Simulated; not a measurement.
The system is MnAu.

```
Au Mn
1.0
     3.20776    0.00000    0.00000
     0.00000    3.20776    0.00000
     0.00000    0.00000    3.20776
Au Mn
1 1
Direct
  0.00000 0.00000 0.00000
  0.50000 0.50000 0.50000
```

The cell comes from a database or a generator and needn't be the stable form of this composition.

Base run:

* Program: an electronic-structure code
* Functional: PBEsol
* Potentials or basis: built-in PAW
* Cutoff: 420 eV (not typed: the program's choice for these potentials)
* k mesh: 7 × 7 × 7
* Occupations: fermi-dirac, width 0.05 eV
* Spin: collinear spin, ferromagnetic start
* Starting moments: [0.0, 1.0] μB
* Fixed moment: 1 μB

Its results: pressure -22.9 GPa; site moments Au -0.05; Mn +1.09 μB.

**Question.** After a change of settings the same cell gave: pressure -13.4 GPa; site moments Au -0.05; Mn +3.11 μB. Which change was it?
A. fixed moment from 1 μB to 6 μB; moments at the start from [0.0, 1.0] to [0.0, 6.0]
B. fixed moment from 1 μB to 2 μB; moments at the start from [0.0, 1.0] to [0.0, 2.0]
C. fixed moment from 1 μB to 3 μB; moments at the start from [0.0, 1.0] to [0.0, 3.0]
D. fixed moment from 1 μB to 8 μB; moments at the start from [0.0, 1.0] to [0.0, 8.0]

**Answer.** C.

Caveats: the total moment is fixed, so each spin has its own Fermi level; the PAW data sets come from PBE, with cores solved anew for the run's functional, which leaves a small shift of forces and pressure; the thresholds are loose for stress.

Timing: 7 timed runs behind this (PBEsol single point; inputs of 2 atoms) needed 1.6 to 1.9 s of wall time each (median 1.7 s), on 2 threads of Intel Xeon Platinum 8375C (Ice Lake). Launch command: `dft run input.yaml --threads 2 --pin off --max-ram 5632MiB --backend cpu --events-out ev --progress --plain --runs-dir out`. The hosts were shared, so the times are rough. The program was a development build.
